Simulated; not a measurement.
What strain does to BaF2 (Fm-3m)

BaF2 (started from an entry of an open crystallographic database), relaxed with r2SCAN in a plane-wave code. Space group Fm-3m (No. 225), cubic; conventional cell a = 6.194 Å, 19.81 Å³ an atom. Around Ba lie 8 F at 2.68 Å; around F lie 4 Ba at 2.68 Å.

The axes x, y and z are those of this cell:
```xyz
3
Lattice="0.0000 3.0972 3.0972 3.0972 0.0000 3.0972 3.0972 3.0972 0.0000" Properties=species:S:1:pos:R:3 pbc="T T T"
Ba    0.0000    0.0000    0.0000
F     1.5486    1.5486    1.5486
F     4.6457    4.6457    4.6457
```

Unstrained: With PBE the valence top lies at Γ–K (0.61 of the way from Γ) and the conduction bottom at Γ, 6.840 eV higher; the smallest vertical gap, at Γ, is 6.940 eV. r2SCAN gives an indirect gap of 7.412 eV, from Γ–K (0.61 of the way from Γ) to Γ; the least direct gap is 7.516 eV at Γ. With HSE06 the valence top lies at Γ–K (0.61 of the way from Γ) and the conduction bottom at Γ, 8.765 eV higher; the smallest vertical gap, at Γ, is 8.876 eV. Meshes: PBE 8×8×8, r2SCAN 8×8×8, HSE06 6×6×6. Strains are changes of length per length, and xy shears are angles. After each strain the atoms were relaxed again with r2SCAN within the symmetry that the strain leaves, so tilts or polar shifts that break it weren't tested; points keep the names that they have in the unstrained zone. The values are computed, spin-unpolarised, and not measurements.

Changes of the least gap in eV (an overlap counts as a negative gap):

| strain | volume change (%) | space group | PBE | r2SCAN | HSE06 | energy rise, r2SCAN (meV/atom) |
| --- | --- | --- | --- | --- | --- | --- |
| biaxial -5.62 % in x and y, z held | -10.9 | I4/mmm | +0.424 | +0.397 | +0.430 | 61.8 |
| isotropic +3.54 % on every length | +11.0 | Fm-3m | -0.466 | -0.445 | -0.481 | 37.3 |
| xy shear, engineering strain (angle) -0.81 % | 0.0 | Immm | -0.002 | -0.002 | -0.003 | 0.1 |
| uniaxial +0.32 % along y | +0.3 | I4/mmm | -0.016 | -0.015 | -0.016 | 0.1 |

Biaxial -5.62 % in x and y, z held. HSE06: the gap goes from 8.765 to 9.195 eV (+0.430 eV); the edges go from Γ–K (0.61) → Γ to (-0.104, 0.177, -0.281) → Γ. Stress change with r2SCAN, compression positive: xx +10.01, yy +10.01, zz +7.43 GPa.

Isotropic +3.54 % on every length. HSE06: the gap goes from 8.765 to 8.284 eV (-0.481 eV); the edges go from Γ–K (0.61) → Γ to Γ–K (0.58) → Γ. Stress change with r2SCAN, compression positive: xx -4.98, yy -4.98, zz -4.98 GPa.

Xy shear, engineering strain (angle) -0.81 %. HSE06: the gap goes from 8.765 to 8.762 eV (-0.003 eV). Stress change with r2SCAN, compression positive: xx 0.00, yy 0.00, zz 0.00, xy +0.21 GPa.

Uniaxial +0.32 % along y, other directions held. HSE06: the gap goes from 8.765 to 8.749 eV (-0.016 eV). Stress change with r2SCAN, compression positive: xx -0.14, yy -0.30, zz -0.14 GPa.

Spin-orbit coupling is left out.

Where an edge lies off the special points, it is a point of the mesh or the k point where a search put PBE's edge or least direct gap, reused for the other functionals, whose own edges may lie a little apart.

Coordinates of k points refer to the reciprocal vectors of the primitive cell of the runs.

The meshes of the hybrids are coarse, so their gaps aren't converged to the digits shown.

Wall-clock times with 3 atoms in the input: PBE single point (5 runs), 0.65 to 1.4 s each; r2SCAN single point (5 runs), 1.5 to 3.8 s each; HSE06 single point (5 runs), 29 to 41 s each. They ran on 4 threads of Arm Neoverse V2. Launch command: `dft run input.yaml --threads 4 --pin off --max-ram 5529MiB --backend cpu --events-out ev --progress --plain --runs-dir out`. This isn't a like-for-like benchmark. The hosts were shared, and the program was a development build.
